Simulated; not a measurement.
# Sensitivity of the gradients in Na4H6Ru to the input

Cell: a computed structure from the Materials Project (it need not be an observed phase), taken as it stands.

Space group R-3c:H (No. 167); a = 9.0544, c = 11.2973 Å, γ = 120.00°.

```csv
site,Wyckoff,site symmetry,x,y,z
Na1,6a,32,0.0000,0.0000,0.2500
Na3,18e,.2,0.0504,0.7170,0.5833
H,36f,1,0.1385,0.1711,0.4114
Ru,6b,-3.,0.0000,0.0000,0.5000
```

One atom of each set is listed; the run and its k-mesh use a cell of 22 atoms with edges of 6.44, 6.44, 6.44 Å.

Reference run. Computed with an electronic-structure code: DFT, PBE, plane waves and PAW, scalar-relativistic, 420 eV cutoff, Γ-centred 5×5×5 k-points, Fermi–Dirac smearing 0.05 eV.

Q: The input is changed as follows: `scf.convergence.dr2_threshold`: not typed → 0.0001. What happens to V_zz (10²¹ V/m²) and η?

A: 

| site | V_zz reference | η reference | V_zz changed | η changed |
| --- | --- | --- | --- | --- |
| Na1 | -3.56 | 0.00 | -3.56 | 0.00 |
| Na3 | -2.47 | 0.16 | -2.47 | 0.16 |
| H | 0.81 | 0.08 | 0.81 | 0.08 |
| Ru | 0.88 | 0.00 | 0.88 | 0.00 |

All printed values agree. SCF iterations: 7 and 6. New warnings: force scf threshold loose, stress scf threshold loose. In the changed run the SCF threshold is loose, yet the gradients stay close to the reference.

On the reference run: Without spin–orbit coupling (the program notes it for Ru) the gradients can shift by some per cent, and by up to a factor of two, as the program warns. With these PAW files V_zz is typically within 2 to 3 % of all-electron values, but misses above 10 % occur on Ru.

Of two timed runs behind this (inputs of 22 atoms), the shorter took 20 s of wall time and the longer 24 s, on one thread of AMD EPYC 7R13 (Zen 3). Launch command: `dft run input.yaml --threads 1 --pin off --max-ram 2560MiB --backend cpu --events-out ev --progress --plain --runs-dir out`. The hosts were shared, so the times are rough. The program was a development build.
